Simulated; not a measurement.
Geometry optimisation: input, command and trajectory.

```yaml
crystal:
  lattice:
    - [3.6971072155, -2.1345258462, 3.5674262738]
    - [1.0e-10, 4.2690516922, 3.5674262738]
    - [-3.6971072156, -2.1345258461, 3.5674262738]
  atoms:
    - { symbol: Si, position: [0.2222222222, 0.2222222222, 0.5555555556] }
    - { symbol: C, position: [0.8888888889, 0.5555555556, 0.5555555556] }
    - { symbol: C, position: [0.5555555556, 0.2222222222, 0.2222222222] }
    - { symbol: C, position: [0.8888888889, 0.2222222222, 0.8888888889] }
    - { symbol: C, position: [0.2222222222, 0.5555555556, 0.2222222222] }
    - { symbol: C, position: [0.5555555556, 0.8888888889, 0.5555555556] }
    - { symbol: C, position: [0.8888888889, 0.8888888889, 0.2222222222] }
    - { symbol: C, position: [0.5555555556, 0.5555555556, 0.8888888889] }
    - { symbol: C, position: [0.2222222222, 0.8888888889, 0.8888888889] }
    - { symbol: C, position: [0.4444444444, 0.1111111111, 0.4444444444] }
    - { symbol: C, position: [0.1111111111, 0.4444444444, 0.4444444444] }
    - { symbol: C, position: [0.7777777778, 0.1111111111, 0.1111111111] }
    - { symbol: C, position: [0.1111111111, 0.1111111111, 0.7777777778] }
    - { symbol: C, position: [0.4444444444, 0.4444444444, 0.1111111111] }
    - { symbol: C, position: [0.7777777778, 0.7777777778, 0.4444444444] }
    - { symbol: C, position: [0.1111111111, 0.7777777778, 0.1111111111] }
    - { symbol: C, position: [0.7777777778, 0.4444444444, 0.7777777778] }
    - { symbol: C, position: [0.4444444444, 0.7777777778, 0.7777777778] }
basis:
  ecutwfc: 420
  xc_grid: 2
kpoints:
  mp_grid: { grid: [7, 7, 7], shift: [0.0, 0.0, 0.0] }
hamiltonian:
  xc: pbe
  dispersion: d3bj
scf:
  occupations: { method: gaussian, width: 0.1 }
output:
  forces: true
  stress: false
  eigenvalues: true
  write_density: true
  write_potential: true
  elf: true
  volumetric_format: npy
relax:
  adjacent_minimum: "off"
  f_tol: 0.025
  max_steps: 45
```

```bash
dft run input.yaml --threads 4 --pin off --max-ram 8192MiB --backend cpu --events-out ev --progress --plain --runs-dir out
```

The calculation used an electronic-structure code, DFT PBE+D3(BJ), scalar-relativistic, plane waves, PAW.

The cell holds a point defect: Si on a C site (c), neutral.

Of 15 frames 10 are shown, positions in Å and forces in eV/Å; the SCF threshold varies from step to step.

```xyz
18
Lattice="3.6971 -2.1345 3.5674 0.0000 4.2691 3.5674 -3.6971 -2.1345 3.5674" Properties=species:S:1:pos:R:3:forces:R:3 pbc="T T T" step=1 free_energy_over_end_meV_per_atom=398.07
Si   -1.2324   -0.7115    3.5674    0.0000    0.0000    0.0206
C     1.2324   -0.7115    7.1349    0.0080    0.7176   -0.0002
C     1.2324   -0.7115    3.5674    0.6175   -0.3657   -0.0002
C     0.0000   -2.8460    7.1349   -0.6175   -0.3657   -0.0002
C     0.0000    1.4230    3.5674   -0.0080    0.7176   -0.0002
C     0.0000    1.4230    7.1349    0.6255   -0.3519   -0.0002
C     2.4647    1.4230    7.1349    0.0000    0.0000   -0.0182
C    -1.2324   -0.7115    7.1349    0.0000    0.0000    0.0109
C    -2.4647    1.4230    7.1349   -0.6255   -0.3519   -0.0002
C     0.0000   -1.4230    3.5674   18.8966  -10.9100   -0.0047
C    -1.2324    0.7115    3.5674    0.0000   21.8200   -0.0047
C     2.4647   -1.4230    3.5674    0.0000    0.2794    0.0003
C    -2.4647   -1.4230    3.5674  -18.8966  -10.9100   -0.0047
C     1.2324    0.7115    3.5674    0.2096    0.1210    0.0004
C     1.2324    0.7115    7.1349   -0.2419   -0.1397    0.0003
C     0.0000    2.8460    3.5674    0.2419   -0.1397    0.0003
C     0.0000   -1.4230    7.1349   -0.2096    0.1210    0.0004
C    -1.2324    0.7115    7.1349    0.0000   -0.2420    0.0004
18
Lattice="3.6971 -2.1345 3.5674 0.0000 4.2691 3.5674 -3.6971 -2.1345 3.5674" Properties=species:S:1:pos:R:3:forces:R:3 pbc="T T T" step=3 free_energy_over_end_meV_per_atom=58.07
Si   -1.2324   -0.7115    3.5702    0.0000    0.0000    0.0504
C     1.2101   -0.6594    7.1346   -0.0925   -0.5763    0.0008
C     1.2886   -0.7182    3.5672   -0.4528    0.3682    0.0008
C    -0.0563   -2.8528    7.1346    0.4528    0.3682    0.0008
C     0.0223    1.4751    3.5672    0.0925   -0.5763    0.0008
C     0.0340    1.3776    7.1346   -0.5453    0.2080    0.0008
C     2.4647    1.4230    7.1290    0.0000    0.0000   -0.0008
C    -1.2324   -0.7115    7.1402    0.0000    0.0000   -0.0013
C    -2.4987    1.3776    7.1346    0.5453    0.2080    0.0008
C     0.1635   -1.5174    3.5673    1.4556   -0.8404   -0.0112
C    -1.2324    0.9003    3.5673    0.0000    1.6808   -0.0112
C     2.4647   -1.4289    3.5644    0.0000   -0.0872   -0.0018
C    -2.6282   -1.5174    3.5673   -1.4556   -0.8404   -0.0112
C     1.2397    0.7157    3.5704   -0.0560   -0.0324   -0.0046
C     1.2375    0.7145    7.1318    0.0755    0.0436   -0.0018
C    -0.0051    2.8490    3.5644   -0.0755    0.0436   -0.0018
C    -0.0073   -1.4188    7.1378    0.0560   -0.0324   -0.0046
C    -1.2324    0.7030    7.1378    0.0000    0.0647   -0.0046
18
Lattice="3.6971 -2.1345 3.5674 0.0000 4.2691 3.5674 -3.6971 -2.1345 3.5674" Properties=species:S:1:pos:R:3:forces:R:3 pbc="T T T" step=4 free_energy_over_end_meV_per_atom=55.06
Si   -1.2324   -0.7115    3.5745    0.0000    0.0000    0.0615
C     1.2071   -0.6609    7.1344   -0.0697   -0.2548   -0.0030
C     1.2888   -0.7149    3.5670   -0.1858    0.1878   -0.0030
C    -0.0565   -2.8495    7.1344    0.1858    0.1878   -0.0030
C     0.0253    1.4736    3.5670    0.0697   -0.2548   -0.0030
C     0.0312    1.3758    7.1344   -0.2555    0.0670   -0.0030
C     2.4647    1.4230    7.1280    0.0000    0.0000   -0.0001
C    -1.2324   -0.7115    7.1395    0.0000    0.0000    0.0013
C    -2.4959    1.3758    7.1344    0.2555    0.0670   -0.0030
C     0.1788   -1.5262    3.5681    0.1713   -0.0989   -0.0088
C    -1.2324    0.9180    3.5681    0.0000    0.1978   -0.0088
C     2.4647   -1.4268    3.5635    0.0000   -0.0719   -0.0033
C    -2.6435   -1.5262    3.5681   -0.1713   -0.0989   -0.0088
C     1.2397    0.7158    3.5700   -0.0289   -0.0167   -0.0029
C     1.2357    0.7134    7.1309    0.0622    0.0359   -0.0033
C    -0.0033    2.8479    3.5635   -0.0622    0.0359   -0.0033
C    -0.0074   -1.4188    7.1374    0.0289   -0.0167   -0.0029
C    -1.2324    0.7030    7.1374    0.0000    0.0334   -0.0029
18
Lattice="3.6971 -2.1345 3.5674 0.0000 4.2691 3.5674 -3.6971 -2.1345 3.5674" Properties=species:S:1:pos:R:3:forces:R:3 pbc="T T T" step=6 free_energy_over_end_meV_per_atom=54.72
Si   -1.2324   -0.7115    3.6051    0.0000    0.0000    0.1852
C     1.2049   -0.6654    7.1325    0.0484    0.1278   -0.0138
C     1.2860   -0.7108    3.5650    0.0865   -0.1058   -0.0138
C    -0.0536   -2.8453    7.1325   -0.0865   -0.1058   -0.0138
C     0.0275    1.4691    3.5650   -0.0484    0.1278   -0.0138
C     0.0262    1.3762    7.1325    0.1349   -0.0220   -0.0138
C     2.4647    1.4230    7.1198    0.0000    0.0000   -0.0021
C    -1.2324   -0.7115    7.1371    0.0000    0.0000    0.0041
C    -2.4909    1.3762    7.1325   -0.1349   -0.0220   -0.0138
C     0.1809   -1.5275    3.5742   -0.0748    0.0432   -0.0130
C    -1.2324    0.9204    3.5742    0.0000   -0.0864   -0.0130
C     2.4647   -1.4252    3.5556    0.0000    0.0329   -0.0164
C    -2.6457   -1.5275    3.5742    0.0748    0.0432   -0.0130
C     1.2399    0.7158    3.5689    0.0084    0.0049   -0.0054
C     1.2342    0.7126    7.1231   -0.0285   -0.0164   -0.0164
C    -0.0019    2.8471    3.5556    0.0285   -0.0164   -0.0164
C    -0.0075   -1.4187    7.1364   -0.0084    0.0049   -0.0054
C    -1.2324    0.7029    7.1364    0.0000   -0.0097   -0.0054
18
Lattice="3.6971 -2.1345 3.5674 0.0000 4.2691 3.5674 -3.6971 -2.1345 3.5674" Properties=species:S:1:pos:R:3:forces:R:3 pbc="T T T" step=7 free_energy_over_end_meV_per_atom=51.25
Si   -1.2324   -0.7115    3.7359    0.0000    0.0000    0.7138
C     1.2055   -0.6667    7.1240    0.0478    0.2068   -0.0532
C     1.2846   -0.7106    3.5565    0.1552   -0.1448   -0.0532
C    -0.0522   -2.8452    7.1240   -0.1552   -0.1448   -0.0532
C     0.0269    1.4678    3.5565   -0.0478    0.2068   -0.0532
C     0.0253    1.3774    7.1240    0.2030   -0.0620   -0.0532
C     2.4647    1.4230    7.0768    0.0000    0.0000    0.0049
C    -1.2324   -0.7115    7.1309    0.0000    0.0000   -0.0210
C    -2.4901    1.3774    7.1240   -0.2030   -0.0620   -0.0532
C     0.1804   -1.5272    3.6046   -0.1813    0.1046   -0.0433
C    -1.2324    0.9198    3.6046    0.0000   -0.2093   -0.0433
C     2.4647   -1.4249    3.5171    0.0000    0.0525   -0.0591
C    -2.6451   -1.5272    3.6046    0.1813    0.1046   -0.0433
C     1.2391    0.7154    3.5668    0.0430    0.0248   -0.0238
C     1.2340    0.7125    7.0846   -0.0454   -0.0262   -0.0591
C    -0.0016    2.8470    3.5171    0.0454   -0.0262   -0.0591
C    -0.0067   -1.4191    7.1343   -0.0430    0.0248   -0.0238
C    -1.2324    0.7038    7.1343    0.0000   -0.0496   -0.0238
18
Lattice="3.6971 -2.1345 3.5674 0.0000 4.2691 3.5674 -3.6971 -2.1345 3.5674" Properties=species:S:1:pos:R:3:forces:R:3 pbc="T T T" step=9 free_energy_over_end_meV_per_atom=22.90
Si   -1.2324   -0.7115    4.1342    0.0000    0.0000    1.1404
C     1.2095   -0.6709    7.0964    0.1821    0.1217   -0.0991
C     1.2790   -0.7120    3.5289    0.0143   -0.2186   -0.0991
C    -0.0466   -2.8465    7.0964   -0.0143   -0.2186   -0.0991
C     0.0229    1.4636    3.5289   -0.1821    0.1217   -0.0991
C     0.0237    1.3829    7.0964    0.1965    0.0969   -0.0991
C     2.4647    1.4230    6.9963    0.0000    0.0000   -0.2125
C    -1.2324   -0.7115    7.0942    0.0000    0.0000   -0.0535
C    -2.4884    1.3829    7.0964   -0.1965    0.0969   -0.0991
C     0.1677   -1.5198    3.6748   -0.6797    0.3924    0.0413
C    -1.2324    0.9051    3.6748    0.0000   -0.7849    0.0413
C     2.4647   -1.4248    3.4283    0.0000    0.0573   -0.1000
C    -2.6324   -1.5198    3.6748    0.6797    0.3924    0.0413
C     1.2379    0.7147    3.5470   -0.0476   -0.0275   -0.0350
C     1.2339    0.7124    6.9957   -0.0496   -0.0286   -0.1000
C    -0.0016    2.8469    3.4283    0.0496   -0.0286   -0.1000
C    -0.0055   -1.4198    7.1144    0.0476   -0.0275   -0.0350
C    -1.2324    0.7052    7.1144    0.0000    0.0550   -0.0350
18
Lattice="3.6971 -2.1345 3.5674 0.0000 4.2691 3.5674 -3.6971 -2.1345 3.5674" Properties=species:S:1:pos:R:3:forces:R:3 pbc="T T T" step=10 free_energy_over_end_meV_per_atom=12.77
Si   -1.2324   -0.7115    4.2534    0.0000    0.0000    1.1676
C     1.2138   -0.6786    7.0918    0.1790    0.3831   -0.1195
C     1.2701   -0.7118    3.5244    0.2423   -0.3465   -0.1195
C    -0.0378   -2.8464    7.0918   -0.2423   -0.3465   -0.1195
C     0.0186    1.4559    3.5244   -0.1790    0.3831   -0.1195
C     0.0192    1.3905    7.0918    0.4212   -0.0365   -0.1195
C     2.4647    1.4230    6.9480    0.0000    0.0000   -0.0272
C    -1.2324   -0.7115    7.0743    0.0000    0.0000   -0.0771
C    -2.4839    1.3905    7.0918   -0.4212   -0.0365   -0.1195
C     0.1534   -1.5116    3.7049   -0.3713    0.2144   -0.0302
C    -1.2324    0.8887    3.7049    0.0000   -0.4287   -0.0302
C     2.4647   -1.4232    3.3974    0.0000    0.0951   -0.0902
C    -2.6182   -1.5116    3.7049    0.3713    0.2144   -0.0302
C     1.2348    0.7129    3.5399    0.0232    0.0134    0.0050
C     1.2325    0.7116    6.9648   -0.0823   -0.0475   -0.0902
C    -0.0001    2.8461    3.3974    0.0823   -0.0475   -0.0902
C    -0.0024   -1.4216    7.1074   -0.0232    0.0134    0.0050
C    -1.2324    0.7087    7.1074    0.0000   -0.0268    0.0050
18
Lattice="3.6971 -2.1345 3.5674 0.0000 4.2691 3.5674 -3.6971 -2.1345 3.5674" Properties=species:S:1:pos:R:3:forces:R:3 pbc="T T T" step=12 free_energy_over_end_meV_per_atom=1.04
Si   -1.2324   -0.7115    4.5840    0.0000    0.0000   -0.2645
C     1.2304   -0.6872    7.0732   -0.0385    0.0624    0.0793
C     1.2544   -0.7220    3.5058    0.0733    0.0021    0.0793
C    -0.0220   -2.8565    7.0732   -0.0733    0.0021    0.0793
C     0.0020    1.4473    3.5058    0.0385    0.0624    0.0793
C     0.0201    1.4092    7.0732    0.0348   -0.0645    0.0793
C     2.4647    1.4230    6.8437    0.0000    0.0000    0.2026
C    -1.2324   -0.7115    7.0129    0.0000    0.0000   -0.2456
C    -2.4848    1.4092    7.0732   -0.0348   -0.0645    0.0793
C     0.1166   -1.4903    3.7732    0.0387   -0.0223    0.0086
C    -1.2324    0.8461    3.7732    0.0000    0.0447    0.0086
C     2.4647   -1.4236    3.3241    0.0000    0.0274    0.0020
C    -2.5813   -1.4903    3.7732   -0.0387   -0.0223    0.0086
C     1.2219    0.7055    3.5271    0.2121    0.1225   -0.0668
C     1.2329    0.7118    6.8915   -0.0237   -0.0137    0.0020
C    -0.0005    2.8463    3.3241    0.0237   -0.0137    0.0020
C     0.0105   -1.4291    7.0945   -0.2121    0.1225   -0.0668
C    -1.2324    0.7236    7.0945    0.0000   -0.2450   -0.0668
18
Lattice="3.6971 -2.1345 3.5674 0.0000 4.2691 3.5674 -3.6971 -2.1345 3.5674" Properties=species:S:1:pos:R:3:forces:R:3 pbc="T T T" step=13 free_energy_over_end_meV_per_atom=0.31
Si   -1.2324   -0.7115    4.5572    0.0000    0.0000   -0.0758
C     1.2276   -0.6848    7.0827   -0.0443   -0.0347   -0.0989
C     1.2579   -0.7207    3.5153   -0.0079    0.0557   -0.0989
C    -0.0255   -2.8553    7.0827    0.0079    0.0557   -0.0989
C     0.0048    1.4497    3.5153    0.0443   -0.0347   -0.0989
C     0.0208    1.4055    7.0827   -0.0521   -0.0210   -0.0989
C     2.4647    1.4230    6.8998    0.0000    0.0000   -0.1286
C    -1.2324   -0.7115    6.9486    0.0000    0.0000    0.1356
C    -2.4855    1.4055    7.0827    0.0521   -0.0210   -0.0989
C     0.1179   -1.4911    3.7644    0.0098   -0.0056    0.1342
C    -1.2324    0.8477    3.7644    0.0000    0.0113    0.1342
C     2.4647   -1.4250    3.3494    0.0000    0.0291    0.0565
C    -2.5827   -1.4911    3.7644   -0.0098   -0.0056    0.1342
C     1.2268    0.7083    3.5033   -0.1039   -0.0600    0.0298
C     1.2341    0.7125    6.9168   -0.0252   -0.0145    0.0565
C    -0.0017    2.8470    3.3494    0.0252   -0.0145    0.0565
C     0.0056   -1.4263    7.0707    0.1039   -0.0600    0.0298
C    -1.2324    0.7180    7.0707    0.0000    0.1200    0.0298
18
Lattice="3.6971 -2.1345 3.5674 0.0000 4.2691 3.5674 -3.6971 -2.1345 3.5674" Properties=species:S:1:pos:R:3:forces:R:3 pbc="T T T" step=15 free_energy_over_end_meV_per_atom=0.00
Si   -1.2324   -0.7115    4.5491    0.0000    0.0000    0.0123
C     1.2275   -0.6850    7.0787   -0.0034   -0.0019   -0.0005
C     1.2578   -0.7205    3.5113    0.0001    0.0038   -0.0005
C    -0.0254   -2.8551    7.0787   -0.0001    0.0038   -0.0005
C     0.0049    1.4495    3.5113    0.0034   -0.0019   -0.0005
C     0.0205    1.4055    7.0787   -0.0033   -0.0020   -0.0005
C     2.4647    1.4230    6.8839    0.0000    0.0000   -0.0037
C    -1.2324   -0.7115    6.9746    0.0000    0.0000   -0.0012
C    -2.4853    1.4055    7.0787    0.0033   -0.0020   -0.0005
C     0.1215   -1.4931    3.7705    0.0010   -0.0006   -0.0028
C    -1.2324    0.8518    3.7705    0.0000    0.0012   -0.0028
C     2.4647   -1.4242    3.3433    0.0000    0.0022   -0.0008
C    -2.5862   -1.4931    3.7705   -0.0010   -0.0006   -0.0028
C     1.2257    0.7077    3.5106    0.0066    0.0038    0.0021
C     1.2334    0.7121    6.9108   -0.0019   -0.0011   -0.0008
C    -0.0011    2.8466    3.3433    0.0019   -0.0011   -0.0008
C     0.0067   -1.4269    7.0780   -0.0066    0.0038    0.0021
C    -1.2324    0.7192    7.0780    0.0000   -0.0076    0.0021
```

Time: 6.5 min on 4 threads of Arm Neoverse N1, on a shared host, peak memory 0.73 GiB.